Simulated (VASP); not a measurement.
# SrAlSi (P-6m2) in VASP: further runs

The runs below take SrAlSi through electric field gradients, with LDA.

All numbers are computed with VASP 6.6.1; they aren't measurements. Logs are shortened: lines on timing, memory, paths and dates and some standing lists are left out, and cuts for length are marked.

### Step 1. The crystal as given

It takes space group P-6m2 (No. 187, hexagonal). Conventional cell: a = 4.250 Å, b = 4.250 Å, c = 4.779 Å, α = 90.00°, β = 90.00°, γ = 120.00°. Around Sr (site symmetry -6m2) lie 6 Al at 3.43 Å and 6 Si at 3.43 Å. Al (site symmetry -6m2) has 3 Si at 2.45 Å as nearest neighbours. Around Si (site symmetry -6m2) lie 3 Al at 2.45 Å.

Measurements of this composition are mostly on another form, of space group No. 191.

### Step 2. Electric field gradients, LDA

File INCAR:

```
ALGO = Normal
EDIFF = 1E-8
ENCUT = 520
GGA = CA
ISIF = 2
ISMEAR = -1
LASPH = T
LCHARG = F
LEFG = T
LREAL = F
LWAVE = F
NBANDS = 16
NELM = 100
PREC = Accurate
SIGMA = 0.05
```

File KPOINTS:

```
k-points
0
Gamma
  9 9 7
```

File POSCAR:

```
SrAlSi
1.0
    4.2497802178      0.0000000000      0.0000000000
   -2.1248901089      3.6804176291      0.0000000000
    0.0000000000      0.0000000000      4.7794960900
Sr Al Si
1 1 1
Direct
    0.0000000000      0.0000000000      0.0000000000
    0.6666666667      0.3333333333      0.5000000000
    0.3333333333      0.6666666667      0.5000000000
```

Potentials or basis: VASP PAW LDA potentials, release 64 (Sr_sv, Al, Si).

The run is started by

```console
> cat potpaw_LDA.64/Sr_sv/POTCAR potpaw_LDA.64/Al/POTCAR potpaw_LDA.64/Si/POTCAR > POTCAR
> mpirun -np 1 vasp_std > vasp.out
```

OUTCAR:

```text
EDIFF = 1E-8
   ENCUT = 520
   GGA = CA
   ISIF = 2
   ISMEAR = -1
   LASPH = T
   LREAL = F
   NELM = 100
   PREC = Accurate

 ion  position               nearest neighbor table
   1  0.000  0.000  0.000-   2 3.43   3 3.43   2 3.43   3 3.43   3 3.43   3 3.43   2 3.43   2 3.43
                             2 3.43   2 3.43   3 3.43   3 3.43
   2  0.667  0.333  0.500-   3 2.45   3 2.45   3 2.45   1 3.43   1 3.43   1 3.43   1 3.43   1 3.43
                             1 3.43
   3  0.333  0.667  0.500-   2 2.45   2 2.45   2 2.45   1 3.43   1 3.43   1 3.43   1 3.43   1 3.43
                             1 3.43

  LATTYP: Found a hexagonal cell.
 ALAT       =     4.2497802178
 C/A-ratio  =     1.1246454746

  Lattice vectors:

 A1 = (   4.2497802178,   0.0000000000,   0.0000000000)
 A2 = (  -2.1248901089,   3.6804176291,   0.0000000000)
 A3 = (   0.0000000000,   0.0000000000,   4.7794960900)

Analysis of symmetry for initial positions (statically):
=====================================================================
 Subroutine PRICEL returns:
 Original cell was already a primitive cell.

 Routine SETGRP: Setting up the symmetry group for a
 hexagonal supercell.

 Subroutine GETGRP returns: Found 12 space group operations
 (whereof 12 operations were pure point group operations)
 out of a pool of 24 trial point group operations.

The static configuration has the point symmetry D_3h.

Analysis of symmetry for dynamics (positions and initial velocities):
=====================================================================
 Subroutine PRICEL returns:
 Original cell was already a primitive cell.

 Routine SETGRP: Setting up the symmetry group for a
 hexagonal supercell.

 Subroutine GETGRP returns: Found 12 space group operations
 (whereof 12 operations were pure point group operations)
 out of a pool of 24 trial point group operations.

The dynamic configuration has the point symmetry D_3h.

 Subroutine INISYM returns: Found 12 space group operations
 (whereof 12 operations are pure point group operations),
 and found     1 'primitive' translations

----------------------------------------------------------------------------------------

                                     Primitive cell

  volume of cell :      74.7559

  direct lattice vectors                    reciprocal lattice vectors
     4.249780218  0.000000000  0.000000000     0.235306286  0.135854148  0.000000000
    -2.124890109  3.680417629  0.000000000     0.000000000  0.271708295  0.000000000
     0.000000000  0.000000000  4.779496090     0.000000000  0.000000000  0.209227078

  length of vectors
     4.249780218  4.249780218  4.779496090     0.271708295  0.271708295  0.209227078

  position of ions in fractional coordinates (direct lattice)
     0.000000000  0.000000000  0.000000000
     0.666666667  0.333333333  0.500000000
     0.333333333  0.666666667  0.500000000

  ion indices of the primitive-cell ions
   primitive index   ion index
                 1           1
                 2           2
                 3           3

----------------------------------------------------------------------------------------

 KPOINTS: k-points

Automatic generation of k-mesh.
 Grid dimensions read from file:
 generate k-points for:    9    9    7

 Generating k-lattice:

  Cartesian coordinates                     Fractional coordinates (reciprocal lattice)
     0.026145143  0.015094905  0.000000000     0.111111111  0.000000000  0.000000000
     0.000000000  0.030189811  0.000000000     0.000000000  0.111111111  0.000000000
     0.000000000  0.000000000  0.029889583     0.000000000  0.000000000  0.142857143

  Length of vectors
     0.030189811  0.030189811  0.029889583

  Shift w.r.t. Gamma in fractional coordinates (k-lattice)
     0.000000000  0.000000000  0.000000000

 Subroutine IBZKPT returns following result:
 ===========================================

 Found     48 irreducible k-points:

 Following reciprocal coordinates:
            Coordinates               Weight
  0.000000  0.000000  0.000000      1.000000
  0.111111  0.000000  0.000000      6.000000
  0.222222  0.000000  0.000000      6.000000
  0.333333  0.000000  0.000000      6.000000
  0.444444  0.000000  0.000000      6.000000
  0.111111  0.111111  0.000000      6.000000
[... 16 lines left out ...]
  0.333333  0.222222  0.142857     24.000000
  0.333333  0.333333  0.142857      4.000000
 [... further k-points ...]
   k-points           NKPTS =     48   k-points in BZ     NKDIM =     48   number of bands    NBANDS=     16
   number of dos      NEDOS =    301   number of ions     NIONS =      3
   total plane-waves  NPLWV =  36864
   dimension x,y,z NGX =    32 NGY =   32 NGZ =   36
   dimension x,y,z NGXF=    64 NGYF=   64 NGZF=   72
   ions per type =               1   1   1
   NGX,Y,Z   is equivalent  to a cutoff of  12.52, 12.52, 12.52 a.u.
   NGXF,Y,Z  is equivalent  to a cutoff of  25.04, 25.04, 25.04 a.u.
 SYSTEM =  unknown system
   PREC   = accura    normal or accurate (medium, high low for compatibility)
   ISTART =      0    job   : 0-new  1-cont  2-samecut
   ICHARG =      2    charge: 1-file 2-atom 10-const
   ISPIN  =      1    spin polarized calculation?
   LNONCOLLINEAR =      F non collinear calculations
   LSORBIT =      F    spin-orbit coupling
   LASPH  =      T    aspherical Exc in radial PAW
   ENCUT  =  520.0 eV  38.22 Ry    6.18 a.u.   7.90  7.90  8.89*2*pi/ulx,y,z
   NELM   =    100;   NELMIN=  2; NELMDL= -5     # of ELM steps
   EDIFF  = 0.1E-07   stopping-criterion for ELM
   LREAL  =      F    real-space projection
   EDIFFG = 0.1E-06   stopping-criterion for IOM
   NSW    =      0    number of steps for IOM
   IBRION =     -1    ionic relax: 0-MD 1-quasi-New 2-CG
   NFREE  =      0    steps in history (QN), initial steepest desc. (CG)
   ISIF   =      2    stress and relaxation
   ISYM   =      2    0-nonsym 1-usesym 2-fastsym
   POTIM  = 0.5000    time-step for ionic-motion
   TEBEG  =    0.0;   TEEND  =   0.0 temperature during run
   PSTRESS=    0.0 pullay stress
   NELECT =      17.0000    total number of electrons
   NUPDOWN=      -1.0000    fix difference up-down
   EMIN   =  10.00;   EMAX   =-10.00  energy-range for DOS
   EFERMI =   0.00;   METHOD = LEGACY
   ISMEAR =    -1;   SIGMA  =   0.05  broadening in eV -4-tet -1-fermi 0-gaus
   EFERMI_NEDOS =   21; number of points for ismear=-14 and -15
   IALGO  =     38    algorithm
   IMIX   =      4    mixing-type and parameters
     AMIX     =   0.40;   BMIX     =  1.00
     AMIX_MAG =   1.60;   BMIX_MAG =  1.00
  volume/ion in A,a.u.               =      24.92       168.16
  Fermi-wavevector in a.u.,A,eV,Ry     =   0.999254  1.888316 13.585535  0.998509
  Thomas-Fermi vector in A             =   2.131532
   LORBIT       =      0    0 simple, 1 ext, 2 COOP (PROOUT), +10 PAW based schemes
   GGA     = CA    functional components
   LHFCALC =     F    Hartree Fock is set to
   AEXX    =    0.0000 exact exchange contribution
   IVDW    =     0    specifies the selected vdW correction
   LEPSILON=     F    determine dielectric tensor
   LRPA    =     F    only Hartree local field effects (RPA)
 non-spin polarized calculation
  energy-cutoff  :      520.00
  volume of cell :       74.76
 maximum number of plane-waves:      2046
 NGX is ok and might be reduce to    32
   NGX = 15   NGY = 15   NGZ = 17

 number of electron      17.0000000 magnetization

 Free energy of the ion-electron system (eV)
  ---------------------------------------------------
  ext. energy  EPLUGINS =         0.00000000
  ---------------------------------------------------
  free energy    TOTEN  =       -13.36428689 eV

  energy without entropy =      -13.35486884  energy(sigma->0) =      -13.35957787

 E-fermi :   4.4744     XC(G=0):  -9.3861

 val. band max:        4.4556107875   @ k =   0.2222   0.0000   0.0000
 cond. band min:       4.5323754991   @ k =   0.1111   0.1111   0.0000
 fundamental gap:      0.0767647116
 Fermi energy:         4.4744090273

 k-point     1 :       0.0000    0.0000    0.0000
  band No.  band energies     occupation
      1     -30.7722      2.00000
      2     -12.9809      2.00000
      3     -12.8215      2.00000
      4     -12.8215      2.00000
      5      -5.2304      2.00000
      6       2.7414      2.00000
[... 8 lines left out ...]
     15       8.8994      0.00000
     16       8.8999      0.00000

 k-point     2 :       0.1111    0.0000    0.0000
  band No.  band energies     occupation
      1     -30.7708      2.00000
      2     -12.9767      2.00000
      3     -12.8463      2.00000
      4     -12.8268      2.00000
      5      -5.0999      2.00000
      6       2.2373      2.00000
[... 8 lines left out ...]
     15       8.7446      0.00000
     16       9.1579      0.00000

 k-point     3 :       0.2222    0.0000    0.0000
  band No.  band energies     occupation
      1     -30.7674      2.00000
      2     -12.9661      2.00000
      3     -12.9080      2.00000
      4     -12.8405      2.00000
      5      -4.7234      2.00000
      6       0.8619      2.00000
[... 8 lines left out ...]
     15       8.6453      0.00000
     16       9.9136      0.00000

 k-point     4 :       0.3333    0.0000    0.0000
  band No.  band energies     occupation
      1     -30.7635      2.00000
      2     -12.9764      2.00000
      3     -12.9540      2.00000
      4     -12.8559      2.00000
      5      -4.1525      2.00000
      6      -0.4201      2.00000
[... 8 lines left out ...]
     15      10.0194      0.00000
     16      10.7233      0.00000
[... 324 lines left out ...]
 k-point    22 :       0.2222    0.2222    0.1429
  band No.  band energies     occupation
      1     -30.7615      2.00000
      2     -12.9770      2.00000
      3     -12.9595      2.00000
      4     -12.8886      2.00000
      5      -3.8194      2.00000
      6      -0.5649      2.00000
[... 8 lines left out ...]
     15      10.0723      0.00000
     16      10.9088      0.00000

 k-point    23 :       0.3333    0.2222    0.1429
  band No.  band energies     occupation
      1     -30.7596      2.00000
      2     -12.9910      2.00000
      3     -12.9532      2.00000
      4     -12.9150      2.00000
      5      -3.3313      2.00000
      6      -1.1885      2.00000
[... 8 lines left out ...]
     15       9.9707      0.00000
     16      10.8345      0.00000

 k-point    24 :       0.3333    0.3333    0.1429
  band No.  band energies     occupation
      1     -30.7589      2.00000
      2     -12.9610      2.00000
      3     -12.9595      2.00000
      4     -12.9508      2.00000
      5      -3.1289      2.00000
      6      -1.2738      2.00000
[... 8 lines left out ...]
     15      10.0484      0.00000
     16      10.8328      0.00000

 [... further k-points ...]

------------------------ aborting loop because EDIFF is reached ----------------------------------------

  FORCE on cell =-STRESS in cart. coord.  units (eV):
  Direction    XX          YY          ZZ          XY          YZ          ZX
  --------------------------------------------------------------------------------------
  -------------------------------------------------------------------------------------
  Total       -1.2669225     -1.2669225     -1.4615567      0.0000000      0.0000000      0.0000000
  in kB      -27.1528200    -27.1528200    -31.3242419      0.0000000      0.0000000      0.0000000
  external PRESSURE =     -28.5432940 kB  Pullay stress =       0.0000000 kB

 VOLUME and BASIS-vectors are now :
 -----------------------------------------------------------------------------
  energy-cutoff  :      520.00
  volume of cell :       74.76
      direct lattice vectors                 reciprocal lattice vectors
     4.249780218  0.000000000  0.000000000     0.235306286  0.135854148  0.000000000
    -2.124890109  3.680417629  0.000000000     0.000000000  0.271708295  0.000000000
     0.000000000  0.000000000  4.779496090     0.000000000  0.000000000  0.209227078

 POSITION                                       TOTAL-FORCE (eV/Angst)
 -----------------------------------------------------------------------------------
      0.00000      0.00000      0.00000         0.000000     -0.000000      0.000000
      2.12489      1.22681      2.38975         0.000000      0.000000      0.000000
     -0.00000      2.45361      2.38975        -0.000000     -0.000000      0.000000
 -----------------------------------------------------------------------------------
    total drift:                                0.000000     -0.000000     -0.000000

  FREE ENERGIE OF THE ION-ELECTRON SYSTEM (eV)
  ---------------------------------------------------
  free  energy   TOTEN  =       -13.3642868934 eV

  energy  without entropy=      -13.3548688428  energy(sigma->0) =      -13.35957787

 Electric field gradients (V/A^2)
---------------------------------------------------------------------
 ion       V_xx      V_yy      V_zz      V_xy      V_xz      V_yz
---------------------------------------------------------------------
   1      -7.388    -7.388    14.776    -0.000     0.000     0.000
   2      -4.520    -4.520     9.040    -0.000     0.000     0.000
   3      -2.778    -2.777     5.555     0.000     0.000    -0.000
---------------------------------------------------------------------

 Electric field gradients after diagonalization (V/A^2)
 (convention: |V_zz| > |V_xx| > |V_yy|)
----------------------------------------------------------------------
 ion       V_xx      V_yy      V_zz     asymmetry (V_yy - V_xx)/ V_zz
----------------------------------------------------------------------
   1      -7.388    -7.388    14.776       0.000
   2      -4.520    -4.520     9.040       0.000
   3      -2.778    -2.777     5.555       0.000
----------------------------------------------------------------------

           NMR quadrupolar parameters

 Cq : quadrupolar parameter    Cq=e*Q*V_zz/h
 eta: asymmetry parameters     (V_yy - V_xx)/ V_zz
 Q  : nuclear electric quadrupole moment in mb (millibarn)
----------------------------------------------------------------------
 ion       Cq(MHz)       eta       Q (mb)
----------------------------------------------------------------------
   1       0.036       0.000       1.000
   2       0.022       0.000       1.000
   3       0.013       0.000       1.000
----------------------------------------------------------------------
```

It took 35 s on 1 thread of Intel Xeon Platinum 8259CL at 2.50GHz (Skylake/Cascade Lake), shared host; peak memory 0.2 GiB.

Results:

| Item | Value |
| --- | --- |
| Free energy | -13.3643 eV |
| Pressure | -2.9 GPa |
| Band gap on the k mesh | none (metal or under the smearing width) |

Electric field gradients, principal values (V/Å²):
| atom | Vxx | Vyy | Vzz |
| --- | --- | --- | --- |
| 1 Sr | -7.388 | -7.388 | 14.776 |
| 2 Al | -4.520 | -4.520 | 9.040 |
| 3 Si | -2.777 | -2.778 | 5.555 |

(Part 1 of 2 ends here.)
